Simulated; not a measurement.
## CsPH₂O₄ — quadrupolar parameters

The cell is a structure deposited in the COD, ions relaxed with PBE at fixed cell.

```cif
data_CsPH2O4
_symmetry_space_group_name_H-M 'P2_1'
_symmetry_Int_Tables_number 4
_cell_length_a 4.8830
_cell_length_b 6.3720
_cell_length_c 7.9060
_cell_angle_alpha 90.000
_cell_angle_beta 107.730
_cell_angle_gamma 90.000
loop_
_atom_site_label
_atom_site_type_symbol
_atom_site_symmetry_multiplicity
_atom_site_Wyckoff_symbol
_atom_site_fract_x
_atom_site_fract_y
_atom_site_fract_z
Cs Cs 2 a 0.9761 0.7552 0.7363
H3 H 2 a 0.8284 0.2480 0.6409
H5 H 2 a 0.5136 0.4897 0.9736
P P 2 a 0.4727 0.2426 0.7601
O9 O 2 a 0.1498 0.2498 0.6754
O11 O 2 a 0.6095 0.2497 0.6015
O13 O 2 a 0.5872 0.0516 0.8777
O15 O 2 a 0.5888 0.4537 0.8664
```

One atom of each set is listed.

Method: Kohn–Sham DFT, PBE, plane waves and PAW, scalar-relativistic, 420 eV cutoff, Γ-centred 4×3×3 k-points, Fermi–Dirac smearing 0.02 eV.

C_Q = eQV_zz/h, which is 24.18 MHz for Q = 1 b and V_zz = 10²¹ V/m²; η = (V_xx − V_yy)/V_zz.

Cs-133: I = 7/2, Q = -3.430 mb; 2H: I = 1, Q = 2.858 mb; 17O: I = 5/2, Q = -25.58 mb. Q values from Pyykkö, Mol. Phys. 116, 1328 (2018).

Task: What field gradients does the calculation give at each kind of site?

Result: 

```json
{"site": "Cs", "atoms": "2", "first shell": "13 O at 3.08–3.81 Å", "V_xx, V_yy, V_zz (10²¹ V/m²)": "-0.021, -0.71, 0.73", "η": "0.94", "C_Q (MHz)": "-0.061"}
{"site": "H3", "atoms": "2", "first shell": "1 O at 1.02 Å; also 1 O at 1.51 Å", "V_xx, V_yy, V_zz (10²¹ V/m²)": "-1.05, -1.30, 2.35", "η": "0.11", "C_Q (MHz)": "0.162"}
{"site": "H5", "atoms": "2", "first shell": "1 O at 1.05 Å; also 1 O at 1.46 Å", "V_xx, V_yy, V_zz (10²¹ V/m²)": "-0.75, -0.96, 1.71", "η": "0.12", "C_Q (MHz)": "0.118"}
{"site": "P", "atoms": "2", "first shell": "4 O at 1.51–1.60 Å", "V_xx, V_yy, V_zz (10²¹ V/m²)": "0.44, 2.77, -3.22", "η": "0.72", "C_Q (MHz)": "–"}
{"site": "O9", "atoms": "2", "first shell": "1 P at 1.51 Å; also 1 H at 1.51 Å, 2 Cs at 3.12–3.34 Å", "V_xx, V_yy, V_zz (10²¹ V/m²)": "-4.14, -5.21, 9.35", "η": "0.12", "C_Q (MHz)": "-5.78"}
{"site": "O11", "atoms": "2", "first shell": "1 H at 1.02 Å, 1 P at 1.59 Å, angle 114°; also 1 Cs at 3.26 Å", "V_xx, V_yy, V_zz (10²¹ V/m²)": "-0.80, -10.32, 11.12", "η": "0.86", "C_Q (MHz)": "-6.88"}
{"site": "O13", "atoms": "2", "first shell": "1 P at 1.53 Å; also 1 H at 1.46 Å, 1 Cs at 3.12 Å", "V_xx, V_yy, V_zz (10²¹ V/m²)": "-2.93, -5.68, 8.61", "η": "0.32", "C_Q (MHz)": "-5.33"}
{"site": "O15", "atoms": "2", "first shell": "1 H at 1.05 Å, 1 P at 1.60 Å, angle 117°; also 1 Cs at 3.08 Å", "V_xx, V_yy, V_zz (10²¹ V/m²)": "-1.10, -9.74, 10.84", "η": "0.80", "C_Q (MHz)": "-6.70"}
```

At H3 and H5 V_zz points along its bond to O (within 1°) in each case. At O9 and O13 V_zz points along its bond to P (within 7°) in each case.

P has no stable isotope with a ground-state quadrupole moment in the table, so no C_Q is given.

Without spin–orbit coupling (the program notes it for Cs) the gradients can shift by some per cent, and by up to a factor of two, as the program warns. Where η is near 1 the sign of V_zz means little.

The relaxation (12 steps) took 2 min of wall time (2 min of CPU time) and 0.63 GiB at its peak, on 1 thread of Intel Xeon Platinum 8375C CPU @ 2.90GHz (Ice Lake) (x86_64; 4 cores open to the job, memory cap 3.0 GiB, no GPU), a shared host with a load of 0.2 a core.
